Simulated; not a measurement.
# MgSe: energy and pressure over a range of volumes, part 3 of 3

How stiff is MgSe, and at what volume does the pressure vanish? The cell is scaled evenly, atoms carried along, and solved with LAPW, PAW and all-electron datasets made for the crystal.

DFT PBE; a Materials Project cell. «Crystal datasets» are all-electron PAW datasets made for this crystal. Earlier steps stand in the parts before.

**11. Volume × 1.06, LAPW**

Input file input.yaml:

```yaml
crystal:
  lattice:
    - [4.3042621002, 0.0, 0.0]
    - [-2.1521310501, 3.7276003233, 0.0]
    - [0.0, 0.0, 6.9504129063]
  atoms:
    - { symbol: Mg, position: [0.6666666667, 0.3333333333, 0.49831224] }
    - { symbol: Mg, position: [0.3333333333, 0.6666666667, 0.99831224] }
    - { symbol: Se, position: [0.6666666667, 0.3333333333, 0.87668776] }
    - { symbol: Se, position: [0.3333333333, 0.6666666667, 0.37668776] }
kpoints:
  mp_grid: { grid: [7, 7, 4] }
  band_path:
    path:
      - [0.0, 0.0, 0.0]
      - [0.5, 0.0, 0.0]
      - [0.3333333333, 0.3333333333, 0.0]
      - [0.0, 0.0, 0.0]
      - [0.0, 0.0, 0.5]
      - [0.5, 0.0, 0.5]
      - [0.3333333333, 0.3333333333, 0.5]
      - [0.0, 0.0, 0.5]
      - [0.5, 0.0, 0.5]
    npoints: 5
scf:
  occupations: { method: fermi_dirac, width: 0.01 }
hamiltonian:
  xc: pbe
  pseudopotentials: { kind: all_electron, lapw: { basis_error: 0.0005 } }
output:
  forces: true
  stress: true
  eigenvalues: true
```

Started as:

```
> dft run input.yaml --threads 1 --pin off --max-ram 6144MiB --backend cpu --events-out ev --progress --plain --runs-dir out
```

The program printed, shortened:

```text
LAPW: plane waves up to 7.824 Å⁻¹, error target 5.0e-4 eV per atom; small_component_spin mean_spin; Mg in spheres of 1.246 Å, 10 of its electrons in bands, Dirac shells []; Se in spheres of 1.379 Å, 24 of its electrons in bands, Dirac shells []
[...]
Pseudopotentials: kind: all_electron
Pseudopotential: Mg, LAPW, valence charge 10, Koelling and Harmon's equation, gaussian nucleus
[...]
  atom   1  Mg     0.00000000     0.00000000    -0.00495644
  atom   2  Mg     0.00000000    -0.00000000    -0.00495644
  atom   3  Se     0.00000000     0.00000000     0.00493248
  atom   4  Se    -0.00000000    -0.00000000     0.00493248
[...]
--- Stress (GPa, compression-positive) ---
       -1.441214       0.000000       0.000000
        0.000000      -1.441214       0.000000
        0.000000       0.000000      -1.427126
  P = ⅓ Tr σ = -1.4365 GPa (-14.365 kbar)
--- Band table (eV; the first three rows and the last of 24) ---
[...]
```

It took 42 s on 1 thread of Intel Xeon Platinum 8488C (Sapphire Rapids), shared host; peak memory 0.42 GiB.

In short: pressure -1.44 GPa; gap 2.41 eV, direct at Γ; largest force 0.005 eV/Å.

**12. Volume × 1.06, PAW**

Input file input.yaml:

```yaml
crystal:
  lattice:
    - [4.3042621002, 0.0, 0.0]
    - [-2.1521310501, 3.7276003233, 0.0]
    - [0.0, 0.0, 6.9504129063]
  atoms:
    - { symbol: Mg, position: [0.6666666667, 0.3333333333, 0.49831224] }
    - { symbol: Mg, position: [0.3333333333, 0.6666666667, 0.99831224] }
    - { symbol: Se, position: [0.6666666667, 0.3333333333, 0.87668776] }
    - { symbol: Se, position: [0.3333333333, 0.6666666667, 0.37668776] }
kpoints:
  mp_grid: { grid: [7, 7, 4] }
scf:
  occupations: { method: fermi_dirac, width: 0.01 }
hamiltonian:
  xc: pbe
  pseudopotentials: { kind: paw }
output:
  forces: true
  stress: true
  eigenvalues: true
  efg: { contact_densities: true }
  write_density: true
  write_potential: true
  elf: true
  volumetric_format: npy
```

Started as:

```
> dft run input.yaml --threads 1 --pin off --max-ram 6144MiB --backend cpu --events-out ev --progress --plain --runs-dir out
```

The program printed:

```text
Engine: dft
Pseudopotentials: kind: paw
Pseudopotential: Mg, paw, valence charge 10, recommended cutoff 420 eV (normal)
Pseudopotential: Se, paw, valence charge 16, recommended cutoff 420 eV (normal)
Functional definition: PBE
  parameter kappa = 0.804
  parameter beta = 0.06672455060314922
  exchange = pbe_x(kappa = kappa, mu = beta*pi^2/3)
  correlation = pbe_c(beta = beta)
Crystal: 4 atoms, lattice volume = 111.516 Å³
Basis set: ecut = 420 eV, 2177 PW (Γ), exchange–correlation on 60×60×96 points (8 copies of the dense FFT grid, shifted against one another)
Bands: 32, of which v1, the nominal top of the filled ones, is band 26 counted from 1 (25 counted from 0)
Symmetry: 12 space group operations
Space group: P63mc (ITA 186), of the structure as read, at distance tolerance 4.8e-5 Å
k-points: 24 of 196 (time reversal used)
Non-local potential: Mg, projectors of the file, l = 0: 3, l = 1: 2, l = 2: 1
Non-local potential: Se, projectors of the file, l = 0: 2, l = 1: 2, l = 2: 3, l = 3: 1
PAW form: soft (Blöchl's): semilocal exchange-correlation on the pseudo side does not see the compensation charge
PAW one-centre angular grid: Mg, 110 points (default); XC on 64 Gauss nodes
PAW one-centre angular grid: Se, 590 points (default); XC on 64 Gauss nodes
Initial density: superposition of atomic densities (neutral atoms: chi_scale 0, normalization atom), corrected by the library's trained network
Initial wavefunctions: pseudopotential atomic-orbital guess
Functional: x = pbe(κ = 0.804, μ = 0.2195149727645171), c = pbe(β = 0.06672455060314922)
SCF iter   1: F=—  HF=-14790.788763 eV  |F-HF|=—  |Δ(HF+E_count)|=         —  Δρ=6.46e-4  dr2=7.79e-4  ethr=1.77e-3  ⟨swp⟩=6.8  Hψ=3356  notcnv=0
preconditioner: auto → Resta (q_TF=auto, 2.403 Å⁻¹)  ε∞=3.1  [insulator: Δε(μ)=2.410 eV  Ē_g=9.760 eV  σ=0.010 eV  W_gap=1.00  n_scr=22 (ndim 8)  ℏωp=14.1 eV  f_vac=0.133  D(μ)=0.00/eV (n_scr^D=0)  ε∞_Penn≈3.1]
SCF iter   2: F=—  HF=-14790.788044 eV  |F-HF|=—  |Δ(HF+E_count)|=   7.19e-4  Δρ=3.61e-4  dr2=2.51e-4  ethr=1.50e-6  ⟨swp⟩=2.1  Hψ=1638  notcnv=0  defer=42
SCF iter   3: F=—  HF=-14790.788035 eV  |F-HF|=—  |Δ(HF+E_count)|=   8.63e-6  Δρ=1.53e-4  dr2=1.72e-5  ethr=4.83e-7  ⟨swp⟩=3.0  Hψ=1440  notcnv=0  defer=42
SCF iter   4: F=—  HF=-14790.788037 eV  |F-HF|=—  |Δ(HF+E_count)|=   1.57e-6  Δρ=7.18e-5  dr2=4.63e-6  ethr=3.30e-8  ⟨swp⟩=2.0  Hψ=1307  notcnv=0  defer=42
SCF iter   5: F=—  HF=-14790.788042 eV  |F-HF|=—  |Δ(HF+E_count)|=   4.91e-6  Δρ=2.13e-5  dr2=5.73e-7  ethr=8.90e-9  ⟨swp⟩=2.0  Hψ=1059  notcnv=0  defer=42
SCF iter   6: F=-14790.788042 eV  HF=-14790.788042 eV  |F-HF|=7.05e-9  |Δ(HF+E_count)|=   7.15e-7  Δρ=5.66e-6  dr2=3.08e-8  ethr=1.92e-10  ⟨swp⟩=12.0  Hψ=6687  notcnv=0
SCF 1 converged in 6 iterations: F = -14790.788042 eV  dr2 = 3.08e-8
SCF converged after 6 iterations
Free energy (F): -14790.788042 eV
Harris-Foulkes:  -14790.788042 eV  (|F-HF|=7.05e-9)
Internal energy: -14790.788042 eV  (E = F + TS)
E sigma→0 (E₀):  -14790.788042 eV
Fermi energy:    4.898651 eV
--- Per-component energies (eV) ---
  E_band       = -1574.730488
  E_kinetic    = 389.289399
  E_local      = -8978.534541  (includes V_loc(G=0)·N_el)
  E_nonlocal   = -1002.188878
  E_hartree    = 3953.199516
  E_xc         = -267.044841
  E_vxc        = -271.962401  (∫ρ·V_xc dr)
  E_paw        = -4407.211763  (= ΣΔE_a)
  E_vpaw       = 382.255055  (= ΣTr[D̂ρ^β])
  E_aug_tail   = -0.001164  (compensation charges beyond the density's cutoff)
  E_ewald      = -4478.295771
  E_smearing   = -0.000000  (= −TS)
  E_closure    = 0.000000  (closes the sum)
  Σ components = -14790.788042   (vs F -14790.788042, Δ=0.00e0)
--- Forces (eV/Å), atoms counted from 1 ---
  atom   1  Mg     0.00000000     0.00000000    -0.00511939
  atom   2  Mg    -0.00000000    -0.00000000    -0.00511939
  atom   3  Se     0.00000000     0.00000000     0.00505028
  atom   4  Se     0.00000000    -0.00000000     0.00505028
  max |Σ_I F_I| component: 1.38e-4 eV/Å
--- Stress (GPa, compression-positive) ---
       -1.447287      -0.000000       0.000000
        0.000000      -1.447287       0.000000
        0.000000       0.000000      -1.433824
  P = ⅓ Tr σ = -1.4428 GPa (-14.428 kbar)
--- PAW observables at the nuclei: V_zz in 10²¹ V/m², potentials from the cell's mean, atoms counted from 1 ---
  atom   1  Mg V_zz =    +0.079989   η = 0.0000   by run symmetry: allowed
            electrostatic potential = -1098.317397 V   contact ρ = 7798.155067 e/Å³
  atom   2  Mg V_zz =    +0.079989   η = 0.0000   by run symmetry: allowed
            electrostatic potential = -1098.317397 V   contact ρ = 7798.155067 e/Å³
  atom   3  Se V_zz =    -0.136588   η = 0.0000   by run symmetry: allowed
            electrostatic potential = -4706.646701 V   contact ρ = 262868.683606 e/Å³
  atom   4  Se V_zz =    -0.136588   η = 0.0000   by run symmetry: allowed
            electrostatic potential = -4706.646701 V   contact ρ = 262868.683606 e/Å³
--- Band table (eV; the first three rows and the last of 24) ---
  k-point 0: bands = ["-70.8990", "-70.8989", "-41.8775", "-41.8775", "-41.8775", "-41.8775", "-41.8771", "-41.8768", "-41.8737", "-41.8737", "-41.8736", "-41.8736", "-37.6551", "-37.6539", "-37.6524", "-37.6524", "-37.6521", "-37.6521", "-7.8008", "-7.2961", "0.6500", "3.2243", "3.2243", "3.6333", "3.6333", "3.6894", "6.1078", "7.4509", "10.3827", "10.3827", "10.9063", "11.3599"]
  k-point 1: bands = ["-70.8990", "-70.8989", "-41.8775", "-41.8775", "-41.8775", "-41.8775", "-41.8770", "-41.8769", "-41.8737", "-41.8737", "-41.8737", "-41.8737", "-37.6549", "-37.6540", "-37.6523", "-37.6523", "-37.6522", "-37.6522", "-7.7340", "-7.3781", "0.9579", "2.9351", "3.2804", "3.2804", "3.5693", "3.5693", "6.8608", "7.5715", "10.3837", "10.3837", "10.5184", "11.0378"]
  k-point 2: bands = ["-70.8989", "-70.8989", "-41.8775", "-41.8775", "-41.8775", "-41.8775", "-41.8770", "-41.8770", "-41.8737", "-41.8737", "-41.8737", "-41.8737", "-37.6545", "-37.6545", "-37.6523", "-37.6523", "-37.6523", "-37.6523", "-7.5636", "-7.5636", "1.7970", "1.7970", "3.4209", "3.4209", "3.4209", "3.4209", "7.6314", "7.6314", "10.4539", "10.4539", "10.5817", "10.5817"]
  k-point 23: bands = ["-70.8989", "-70.8989", "-41.8774", "-41.8774", "-41.8773", "-41.8773", "-41.8769", "-41.8769", "-41.8737", "-41.8737", "-41.8737", "-41.8737", "-37.6545", "-37.6545", "-37.6530", "-37.6530", "-37.6527", "-37.6527", "-7.2079", "-7.2079", "0.9767", "0.9767", "2.0279", "2.0279", "3.1416", "3.1416", "8.5210", "8.5210", "9.7539", "9.7539", "10.9547", "10.9547"]
```

It took 8.2 s on 1 thread of Intel Xeon Platinum 8488C (Sapphire Rapids), shared host; peak memory 0.44 GiB.

Result: pressure -1.44 GPa; gap on the k mesh 2.42 eV; largest force 0.005 eV/Å; Vzz Mg1 0.08 (η = 0.00), Se3 -0.14 (η = 0.00) (10²¹ V/m²).

**13. Volume × 1.06, crystal datasets**

Changes to input.yaml since step 12:

```diff
@@ -16,3 +16,3 @@
   xc: pbe
-  pseudopotentials: { kind: paw }
+  pseudopotentials: { kind: all_electron, datasets: crystal }
 output:
@@ -22,5 +22 @@
   efg: { contact_densities: true }
-  write_density: true
-  write_potential: true
-  elf: true
-  volumetric_format: npy
```

Started as:

```
> dft run input.yaml --threads 1 --pin off --max-ram 6144MiB --backend cpu --events-out ev --progress --plain --runs-dir out
```

The program printed:

```text
hamiltonian.pseudopotentials.datasets: crystal makes datasets for this crystal and solves the spheres of its atoms anew in each pass: cutoff 160.0 eV, the density's 800.0 eV; for an error of 0.50 meV an atom under PBE, 2.0 meV for the cell; an energy difference from a run of another recipe may be off by several times the error for the cell, under r2SCAN by more, where some 0.1 meV an atom stays at smaller errors; Mg in spheres of 1.249 Å, 2 of its electrons in bands, 8 on its site; Se in spheres of 1.376 Å, 6 of its electrons in bands, 10 on its site; only band paths and densities of states list, in semicore columns, the levels of the semicore shells that are solved separately: 2s of Mg, 2p of Mg, 3d of Se
Engine: dft
Pseudopotentials: kind: all_electron
Pseudopotential: Mg, paw, valence charge 10, recommended cutoff 160 eV (normal), Koelling and Harmon's equation, gaussian nucleus
Pseudopotential: Se, paw, valence charge 16, recommended cutoff 160 eV (normal), Koelling and Harmon's equation, gaussian nucleus
Functional definition: PBE
  parameter kappa = 0.804
  parameter beta = 0.06672455060314922
  exchange = pbe_x(kappa = kappa, mu = beta*pi^2/3)
  correlation = pbe_c(beta = beta)
Crystal: 4 atoms, lattice volume = 111.516 Å³
Basis set: ecut = 160 eV, 537 PW (Γ), exchange–correlation on 40×40×72 points (8 copies of the dense FFT grid, shifted against one another)
Bands: 12, of which v1, the nominal top of the filled ones, is band 8 counted from 1 (7 counted from 0)
Symmetry: 12 space group operations
Space group: P63mc (ITA 186), of the structure as read, at distance tolerance 4.8e-5 Å
k-points: 24 of 196 (time reversal used)
Non-local potential: Mg, projectors of the file, l = 0: 1, l = 1: 1
Non-local potential: Se, projectors of the file, l = 0: 2, l = 1: 1
PAW form: soft (Blöchl's): semilocal exchange-correlation on the pseudo side does not see the compensation charge
PAW one-centre angular grid: Mg, 110 points (default); XC on its mesh's 1983 points in the sphere
PAW one-centre angular grid: Se, 110 points (default); XC on its mesh's 1903 points in the sphere
Initial density: superposition of atomic densities (neutral atoms: chi_scale 0, normalization atom)
Initial wavefunctions: pseudopotential atomic-orbital guess
Functional: x = pbe(κ = 0.804, μ = 0.2195149727645171), c = pbe(β = 0.06672455060314922)
iter 1 solved again at ethr=1.60e-2 eV; its pass at ethr=1.00e-1 eV (dr2=2.56e0 eV) is discarded
SCF iter   1: F=—  HF=-143159.738185 eV  |F-HF|=—  |Δ(HF+E_count)|=         —  Δρ=3.26e-2  dr2=2.53e0  ethr=1.60e-2  ⟨swp⟩=2.6  Hψ=1817  notcnv=0
preconditioner: auto → Resta (q_TF=auto, 1.974 Å⁻¹)  ε∞=3.1  [insulator: Δε(μ)=2.919 eV  Ē_g=9.623 eV  σ=0.010 eV  W_gap=1.00  n_scr=22 (ndim 8)  ℏωp=14.1 eV  f_vac=0.000  D(μ)=0.00/eV (n_scr^D=0)  ε∞_Penn≈3.1]
SCF iter   2: F=—  HF=-143159.150752 eV  |F-HF|=—  |Δ(HF+E_count)|=   5.87e-1  Δρ=1.54e-2  dr2=4.45e-1  ethr=1.58e-2  ⟨swp⟩=2.0  Hψ=576  notcnv=0
iter 3 solved again at ethr=1.42e-4 eV; its pass at ethr=2.78e-3 eV (dr2=2.27e-2 eV) is discarded
SCF iter   3: F=—  HF=-143159.110764 eV  |F-HF|=—  |Δ(HF+E_count)|=   4.00e-2  Δρ=4.71e-3  dr2=2.27e-2  ethr=1.42e-4  ⟨swp⟩=3.0  Hψ=1541  notcnv=0  defer=5
SCF iter   4: F=—  HF=-143159.122476 eV  |F-HF|=—  |Δ(HF+E_count)|=   1.17e-2  Δρ=6.00e-4  dr2=6.03e-4  ethr=1.42e-4  ⟨swp⟩=3.2  Hψ=678  notcnv=0  defer=6
SCF iter   5: F=—  HF=-143159.124536 eV  |F-HF|=—  |Δ(HF+E_count)|=   2.06e-3  Δρ=2.21e-4  dr2=8.56e-5  ethr=3.77e-6  ⟨swp⟩=4.0  Hψ=1000  notcnv=0  defer=11
SCF iter   6: F=—  HF=-143159.124699 eV  |F-HF|=—  |Δ(HF+E_count)|=   1.63e-4  Δρ=8.47e-5  dr2=1.43e-5  ethr=5.35e-7  ⟨swp⟩=3.2  Hψ=681  notcnv=0  defer=6
SCF iter   7: F=—  HF=-143159.124746 eV  |F-HF|=—  |Δ(HF+E_count)|=   4.65e-5  Δρ=1.32e-5  dr2=3.71e-7  ethr=8.95e-8  ⟨swp⟩=3.2  Hψ=718  notcnv=0  defer=4
SCF iter   8: F=-143159.124747 eV  HF=-143159.124747 eV  |F-HF|=1.46e-8  |Δ(HF+E_count)|=   1.16e-6  Δρ=2.40e-6  dr2=1.03e-8  ethr=2.32e-9  ⟨swp⟩=3.2  Hψ=642  notcnv=0  defer=3
SCF 1 converged in 8 iterations: F = -143159.124735 eV  dr2 = 1.03e-8
  Residual-converged pass: ⟨swp⟩=3.7  Hψ=688  notcnv=0  max |occ|·‖R‖ = 6.5e-6 eV (tolerance 6.7e-6 eV)  dr2=1.05e-8  dr2_onsite=7.66e-9  max |Δocc| = 0.0e0
SCF converged after 8 iterations
Free energy (F): -143159.124735 eV
Harris-Foulkes:  -143159.124735 eV  (|F-HF|=1.46e-8)
Internal energy: -143159.124735 eV  (E = F + TS)
E sigma→0 (E₀):  -143159.124735 eV
Past the cutoff: the bands carry plane waves up to 1.75 times it, of which those up to 1.5 times it add -0.000148 eV an atom, each by itself; the spheres take 0.000140 eV an atom off the energy for waves past 1.75 times it
By the cutoff:   a pressure is off by up to 0.005 GPa (1.2 times the spheres' own share and the shells' term, over an atom's volume, and 0.004 GPa: a bound that held against runs at twice the plane waves)
Past the cutoffs: a stress includes 0.0013 GPa for waves and charges beyond them, in addition to the slope of what the spheres take
In the spheres:  the bands' charges fall short by 9.3e-7 e at most (sound up to 1e-3), those of shells solved beside the bands by 2.3e-7 e (sound up to 5e-4)
Fermi energy:    5.048162 eV
--- Per-component energies (eV) ---
  The terms above E_closure are by the made datasets' own strengths, without shells solved beside the bands.
--- Forces (eV/Å), atoms counted from 1 ---
  atom   1  Mg     0.00000000     0.00000000    -0.00496293
  atom   2  Mg     0.00000000    -0.00000000    -0.00496293
  atom   3  Se     0.00000000     0.00000000     0.00494241
  atom   4  Se     0.00000000    -0.00000000     0.00494241
  max |Σ_I F_I| component: 4.10e-5 eV/Å
--- Stress (GPa, compression-positive) ---
       -1.443771       0.000000       0.000000
        0.000000      -1.443771       0.000000
        0.000000       0.000000      -1.429914
  P = ⅓ Tr σ = -1.4392 GPa (-14.392 kbar)
  It holds what live shells' own plane waves past their cutoff add
--- PAW observables at the nuclei: V_zz in 10²¹ V/m², potentials from the cell's mean, atoms counted from 1 ---
  atom   1  Mg V_zz =    +0.080626   η = 0.0000   by run symmetry: allowed
            electrostatic potential = -1098.313543 V   contact ρ = 7802.544829 e/Å³
  atom   2  Mg V_zz =    +0.080626   η = 0.0000   by run symmetry: allowed
            electrostatic potential = -1098.313543 V   contact ρ = 7802.544829 e/Å³
  atom   3  Se V_zz =    -0.141536   η = 0.0000   by run symmetry: allowed
            electrostatic potential = -4706.607998 V   contact ρ = 262939.165967 e/Å³
  atom   4  Se V_zz =    -0.141536   η = 0.0000   by run symmetry: allowed
            electrostatic potential = -4706.607998 V   contact ρ = 262939.165967 e/Å³
--- Band table (eV; the first three rows and the last of 24) ---
  k-point 0: bands = ["-7.6489", "-7.1449", "0.8008", "3.3758", "3.3758", "3.7852", "3.7852", "3.8413", "6.2550", "7.5985"]
  k-point 1: bands = ["-7.5822", "-7.2269", "1.1087", "3.0862", "3.4319", "3.4319", "3.7211", "3.7211", "7.0086", "7.7191"]
  k-point 2: bands = ["-7.4120", "-7.4120", "1.9478", "1.9478", "3.5725", "3.5725", "3.5725", "3.5725", "7.7790", "7.7790"]
  k-point 23: bands = ["-7.0569", "-7.0569", "1.1272", "1.1272", "2.1791", "2.1791", "3.2929", "3.2929", "8.6705", "8.6705"]
```

It took 10 s on 1 thread of Intel Xeon Platinum 8488C (Sapphire Rapids), shared host; peak memory 0.55 GiB.

In short: pressure -1.44 GPa; gap on the k mesh 2.41 eV; largest force 0.005 eV/Å; Vzz Mg1 0.08 (η = 0.00), Se3 -0.14 (η = 0.00) (10²¹ V/m²).

**14. Fits**

| method | volume (Å³/atom) | F above the lowest (meV/atom) | pressure (GPa) | gap on the k mesh (eV) | largest force (eV/Å) | Vzz Mg1 (10²¹ V/m²) | Vzz Se3 (10²¹ V/m²) |
| --- | --- | --- | --- | --- | --- | --- | --- |
| LAPW | 25.249 | 16.5 | 3.32 | 2.84 | 0.015 | – | – |
| LAPW | 26.038 | 4.4 | 1.64 | 2.71 | 0.012 | – | – |
| LAPW | 26.827 | 0.0 | 0.19 | 2.58 | 0.009 | – | – |
| LAPW | 27.879 | 4.3 | -1.44 | 2.41 | 0.005 | – | – |
| PAW | 25.249 | 16.5 | 3.32 | 2.85 | 0.016 | 0.08 | -0.06 |
| PAW | 26.038 | 4.4 | 1.63 | 2.71 | 0.012 | 0.08 | -0.09 |
| PAW | 26.827 | 0.0 | 0.18 | 2.58 | 0.009 | 0.08 | -0.11 |
| PAW | 27.879 | 4.3 | -1.44 | 2.42 | 0.005 | 0.08 | -0.14 |
| crystal datasets | 25.249 | – | 3.32 | 2.84 | 0.015 | 0.09 | -0.07 |
| crystal datasets | 26.038 | – | 1.63 | 2.71 | 0.012 | 0.09 | -0.09 |
| crystal datasets | 26.827 | – | 0.18 | 2.58 | 0.009 | 0.08 | -0.11 |
| crystal datasets | 27.879 | – | -1.44 | 2.41 | 0.005 | 0.08 | -0.14 |

**15. Outcome**

This closing draws on all 3 parts.

```
                                  quantity           value
                 equilibrium volume (LAPW)  26.939 Å³/atom
                       bulk modulus (LAPW)          45 GPa
            its pressure derivative (LAPW)             4.1
                  equilibrium volume (PAW)  26.935 Å³/atom
                        bulk modulus (PAW)          45 GPa
             its pressure derivative (PAW)             4.1
     equilibrium volume (crystal datasets)  26.937 Å³/atom
           bulk modulus (crystal datasets)          45 GPa
its pressure derivative (crystal datasets)             4.1
```

**Reading.** A third-order Birch-Murnaghan fit to the LAPW pressures puts zero pressure at 26.94 Å³/atom, +2.4 % from the given cell, with a bulk modulus of 45 GPa. Shape and positions are held, so a fully relaxed modulus can be lower. PAW's volume lies -0.01 % and its modulus +0.1 % from LAPW's. The gap goes from 2.84 eV at the smallest volume to 2.41 eV at the largest. No thermal or zero-point expansion is included.

The gaps are Kohn-Sham values of a semilocal functional, not quasiparticle or optical gaps. Such gaps usually fall short of the measured ones.
